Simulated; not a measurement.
# Debugging a calculation of YAu

The input below was meant for crystalline YAu, with PBE, plane waves and PAW.

```yaml
crystal:
  lattice:
    - [3.559, 0.0, 0.0]
    - [0.0, 3.559, 0.0]
    - [0.0, 0.0, 3.559]
  atoms:
    - { symbol: "Y", position: [0.5, 0.5, 0.5] }
    - { symbol: Au, position: [0.0, 0.0, 0.0] }
basis:
  ecutwfc: 420
kpoints:
  mp_grid: { grid: [12, 12, 12] }
hamiltonian:
  xc: pbe
scf:
  occupations: { method: gaussian, width: 0.1 }
  n_extra_bands: 0
output:
  forces: true
  stress: true
  eigenvalues: true
```

The program printed:

```text
Error: inconsistent input (scf.n_extra_bands, scf.occupations.method): n_bands = 15 leaves no empty band above the 15 bands per channel that the deck's 30 electrons occupy, and the occupations search for the Fermi level (a smearing at a finite width, or tetrahedra): a level found among occupied bands alone can fill a metal as an insulator …
```

**Question.** Name the fault and the cure.

**Answer.** The fault is no empty bands beside a smearing. A smearing spreads electrons over states above the Fermi level, and these must be among the bands solved. The cure is more bands.

Fix:

```diff
 scf:
-  n_extra_bands: 0
```

The mended run converges, with a pressure of 3.59 GPa, no gap.